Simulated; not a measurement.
# NbRh: what symmetry allows forces and stress to be

```
Nb Rh
1.0
     2.76058   -0.01799    0.00000
    -0.01799    2.75702    0.00000
     0.00000    0.00000    3.58320
Nb Rh
1 1
Direct
  0.96626 0.00998 0.00000
  0.53374 0.49002 0.50000
```

Level of theory: DFT PBEsol, scalar-relativistic, plane waves, PAW.

Plane waves to 420 eV, a k mesh through Γ of 14×14×10 on the computed 2-atom cell and Gaussian smearing (0.10 eV); no spin polarisation.

This distorted cell has space group Pm, with 2 operations.

Question: Without a calculation: in which directions can each atom feel a force?

Answer: A force must be left unchanged by every operation that keeps its atom in place, so it lies in the space that those operations leave fixed. Atoms that the group maps onto each other feel forces of one size.
| atom | site symmetry | operations at the site | equivalent to atom | allowed force (Cartesian) |
| --- | --- | --- | --- | --- |
| Nb1 | m | 2 | 1 | in the plane normal to (0.00, 0.00, 1.00) |
| Rh2 | m | 2 | 2 | in the plane normal to (0.00, 0.00, 1.00) |

That leaves 4 independent force components of 6, tied by 2 conditions that the forces sum to zero, so 2 remain. A relaxation in this cell that keeps the symmetry moves the atoms in these directions alone.

Question: And the stress tensor?

Answer: It must be invariant under the point group, which leaves 4 independent components: yz, xz vanish.

Question: Do the computed values obey this?

Answer: Yes. Forces (eV/Å):
```
Nb1  1.442 -0.427  0.000
Rh2 -1.442  0.427  0.000
```

Stress (GPa, compression positive, xx yy zz yz xz xy): 34.60 37.51 50.08 0.00 0.00 0.43. The program imposes the same operations on density, forces and stress, so this confirms the analysis and is no independent test of the calculation.

Timing: the PBEsol single point behind this (2 atoms in its input) needed 62 s on one thread (processor not recorded). Launch command: `dft run input.yaml --threads 1 --pin off --max-ram 1331MiB --backend cpu --events-out ev --progress --plain --runs-dir out`. The program was a development build.
